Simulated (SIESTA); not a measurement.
AlGaN2 under changes of volume

One of the cells (10.917 Å³/atom); the others are scaled copies at fixed shape and fractional positions:

```
Ga Al N
1.0
     3.14528    0.00000    0.00000
    -1.57264    2.72389    0.00000
     0.00000    0.00000    5.09689
Ga Al N
1 1 2
Direct
  0.66667 0.33333 0.49717
  0.00000 0.00000 0.99926
  0.00000 0.00000 0.62816
  0.66667 0.33333 0.11180
```

The cell comes from a database or a generator and needn't be the stable form of this composition.

| Property | Result |
| --- | --- |
| Program | SIESTA 5.4.2 |
| Functional | PBEsol |
| Potentials or basis | PseudoDojo 0.4 standard (PBEsol files) |
| Basis | DZP (energy shift 0.003 Ry; two zetas on semicore shells) |
| Grid cutoff | 800 Ry |
| Energy shift | 0.003 Ry |
| k mesh | 10 × 10 × 5 |
| Occupations | fermi-dirac, width 0.05 eV |
| Spin | no spin polarisation |

```tsv
volume (Å³/atom)	energy over the lowest point (meV/atom)	pressure (GPa)	gap on the mesh (eV)	largest force (eV/Å)
10.262	?	?	?	?
10.480	19.61	11.7	3.27	0.113
10.698	6.99	6.9	3.11	0.096
10.917	0.65	2.5	2.95	0.077
11.135	0.00	-1.5	2.80	0.076
11.353	4.40	-4.9	2.65	0.079
11.572	13.33	-8.1	2.50	0.081
```

**Question.** What does the run at 10.262 Å³/atom give?

**Answer.** Energy over the lowest point 39.11 meV/atom; pressure 17.0 GPa; gap on the mesh 3.43 eV; largest force 0.132 eV/Å.

Worked out: A Birch-Murnaghan fit of order 3 (a polynomial in V^(-2/3)) to the other rows has its minimum at 11.05 Å³/atom with B0 = V·E''(V) = 196 GPa and B' = 4.7 at fixed shape and positions, which overstates the stiffness. It gives 39.31 meV/atom at 10.262 Å³/atom, against the run's 39.11, and -dE/dV = 17.3 GPa, against 17.0. A straight line through the other rows of the gap, of slope -7.76 eV per unit of ln V (its deformation potential), extrapolates to 3.43 eV, against the run's 3.43.

Energies are extrapolated to zero smearing.

Caveats: an odd mesh through Γ misses points on the zone boundary, where band edges often lie; the basis of atomic orbitals isn't converged, which shifts pressures, moduli and gaps. Spin-orbit coupling on Ga is left out.

Run times: 7 timed runs behind this (PBEsol single point; inputs of 4 atoms) took 3.2 to 4.1 min of wall time each (median 3.6 min), on one thread of Arm Neoverse V1. Launch command of the longest: `siesta < AlGaN2.fdf > AlGaN2.out 2>&1`. The hosts were shared with other jobs, which can slow a run.
